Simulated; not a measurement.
**Tl2O: a single-point run**

Wanted: a converged single-point run for Tl2O, and a check of what comes out. The structure is shown as the input types it.

Program: an electronic-structure code. Level of theory: density functional or hybrid calculation with the settings of its input, plane waves (as first typed). These are calculated values, not measurements.

## (1) The structure to begin with

Symmetry: R-3m, No. 166, trigonal system. The conventional cell has a = 3.503 Å, b = 3.503 Å, c = 38.307 Å, α = 90.00°, β = 90.00°, γ = 120.00°. Tl (site symmetry 3m) has 3 O at 2.52 Å as nearest neighbours. Tl (site symmetry 3m) has 3 O at 2.53 Å as nearest neighbours. O (site symmetry 3m) has 6 Tl at 2.52 to 2.53 Å as nearest neighbours.

As a file:

```cif
data_structure
_symmetry_space_group_name_H-M 'P 1'
_symmetry_Int_Tables_number 1
_cell_length_a 3.5028
_cell_length_b 3.5028
_cell_length_c 12.9287
_cell_angle_alpha 97.803
_cell_angle_beta 97.803
_cell_angle_gamma 60.006
_cell_volume 135.69
loop_
_atom_site_label
_atom_site_type_symbol
_atom_site_fract_x
_atom_site_fract_y
_atom_site_fract_z
_atom_site_occupancy
Tl1 Tl 0.87755 0.87755 0.63271 1
Tl2 Tl 0.71020 0.71020 0.13067 1
Tl3 Tl 0.12245 0.12245 0.36729 1
Tl4 Tl 0.28980 0.28980 0.86933 1
O1 O 0.41639 0.41639 0.24919 1
O2 O 0.58361 0.58361 0.75081 1
```

## (2) Running it

input.yaml reads:

```yaml
crystal:
  lattice:
    - [3.0334530406, -1.7515600271, 0.0002778364]
    - [3.0334530406, 1.7515600271, 0.0002778364]
    - [-2.0280924143, 0.0, 12.7686629718]
  atoms:
    - { symbol: Tl, position: [0.8775523427, 0.8775523427, 0.6327057928] }
    - { symbol: Tl, position: [0.7102027678, 0.7102027678, 0.1306691083] }
    - { symbol: Tl, position: [0.1224476573, 0.1224476573, 0.3672942072] }
    - { symbol: Tl, position: [0.2897972322, 0.2897972322, 0.8693308917] }
    - { symbol: O, position: [0.4163902745, 0.4163902745, 0.2491921074] }
    - { symbol: O, position: [0.5836097255, 0.5836097255, 0.7508078926] }
kpoints:
  mp_grid: { grid: [6, 6, 2] }
hamiltonian:
  xc: pbe
scf:
  occupations: { method: fixed }
  n_extra_bands: 5
  convergence: { dr2_threshold: 1.0 }
  max_iter: 52
output:
  forces: true
  stress: true
  eigenvalues: true
```

On the command line:

```bash
$ dft run input.yaml --threads 4 --pin off --max-ram 4608MiB --backend cpu --events-out ev --progress --plain --runs-dir out
```

**Question.** How will this run end, and is anything wrong with its input?

The run converged and reported no error, with warnings (force scf threshold loose, stress scf threshold loose, unresolved pair at count). Its log warns: «scf.convergence.dr2_threshold = 1e0 eV is looser than this run's default, which is 1e-7 eV or tighter. The error in the forces grows as the threshold's square root ...»

The threshold asked is loose, but the program put off the close and ended at dr2 = 4.5e-7, so little accuracy was lost here.

To check: delete scf.convergence.dr2_threshold (the default then holds).

Time and hardware: of two timed runs behind this (inputs of 6 atoms), the shorter took 4 s of wall time and the longer 4.5 s, on 4 threads of Arm Neoverse N1. For example: PBE single point, 4.5 s. The hosts were shared, and the program was a development build.
